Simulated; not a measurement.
# BeAu: further runs on the relaxed cell

The task here is to estimate one member of a computed series from the others.

Program: an electronic-structure code. Level of theory: DFT PBE, scalar-relativistic, plane waves, PAW. These are calculated values, not measurements.

## The system as given

It takes space group P2_13 (No. 198, cubic). Conventional cell: a = 4.712 Å, b = 4.712 Å, c = 4.712 Å, α = 90.00°, β = 90.00°, γ = 90.00°. Around Be (site symmetry 3) lie 7 Au at 2.52 to 2.53 Å. Au (site symmetry 3) is surrounded by 7 Be at 2.52 to 2.53 Å.

Structure file:

```xyz
8
Lattice="4.7117 0.0000 0.0000 0.0000 4.7117 0.0000 0.0000 0.0000 4.7117" Properties=species:S:1:pos:R:3 pbc="T T T"
Be    3.9867    3.9867    3.9867
Be    3.0809    0.7251    1.6308
Be    1.6308    3.0809    0.7251
Be    0.7251    1.6308    3.0809
Au    0.7296    0.7296    0.7296
Au    1.6262    3.9821    3.0855
Au    3.0855    1.6262    3.9821
Au    3.9821    3.0855    1.6262
```

This cell was relaxed beforehand with the same method: volume 13.08 Å³/atom, gap on the mesh none (metal).

Set-up of the first run:

input.yaml reads:

```yaml
crystal:
  lattice:
    - [4.7117320151, 0.0, 0.0]
    - [0.0, 4.7117320151, 0.0]
    - [0.0, 0.0, 4.7117320151]
  atoms:
    - { symbol: Be, position: [0.8461152621, 0.8461152621, 0.8461152621] }
    - { symbol: Be, position: [0.6538847379, 0.1538847379, 0.3461152621] }
    - { symbol: Be, position: [0.3461152621, 0.6538847379, 0.1538847379] }
    - { symbol: Be, position: [0.1538847379, 0.3461152621, 0.6538847379] }
    - { symbol: Au, position: [0.1548563526, 0.1548563526, 0.1548563526] }
    - { symbol: Au, position: [0.3451436474, 0.8451436474, 0.6548563526] }
    - { symbol: Au, position: [0.6548563526, 0.3451436474, 0.8451436474] }
    - { symbol: Au, position: [0.8451436474, 0.6548563526, 0.3451436474] }
basis:
  ecutwfc: 420
kpoints:
  mp_grid: { grid: [8, 8, 8] }
hamiltonian:
  xc: pbesol
scf:
  occupations: { method: gaussian, width: 0.1 }
output:
  forces: true
  stress: true
  eigenvalues: true
relax:
  adjacent_minimum: "off"
  f_tol: 0.005
  max_steps: 50
  cell: { stress_tol: 0.05 }
```

The run is started by

```sh
dft run input.yaml --threads 2 --pin off --max-ram 5120MiB --backend cpu --events-out ev --progress --plain --runs-dir out
```

Steps of the session up to this table: Relaxing with PBEsol; Relaxing with PBE+D3(BJ); The cell under LDA; Relaxing with r2SCAN.

One table of the session follows, with a row left open; its other results are not shown here.

It belongs to the step «One structure, several functionals». 

| functional | a (Å) | b (Å) | c (Å) | volume (Å³/atom) |
| --- | --- | --- | --- | --- |
| PBE | 4.712 | 4.712 | 4.712 | 13.08 |
| PBEsol | 4.659 | 4.659 | 4.659 | 12.64 |
| PBE+D3(BJ) | ? | ? | ? | ? |
| LDA | 4.620 | 4.620 | 4.620 | 12.32 |
| r2SCAN | 4.686 | 4.686 | 4.686 | 12.86 |

**Question.** Estimate the row for PBE+D3(BJ).

**Answer.** a (Å): 4.649; b (Å): 4.649; c (Å): 4.649; volume (Å³/atom): 12.56. In the column «a (Å)» it lies between LDA (4.620) and PBEsol (4.659).

Wall time of the runs with 8 atoms in the input, where recorded: PBE+D3(BJ) cell relaxation, 58 s; PBEsol cell relaxation, 66 s; LDA cell relaxation, 69 s; r2SCAN cell relaxation, 2.1 min; PBE cell relaxation, 2.7 min. They ran on 2 threads of AMD EPYC (Zen 3) or Arm Neoverse V1. This isn't a like-for-like benchmark. The hosts were shared with other jobs. The program was a development build.
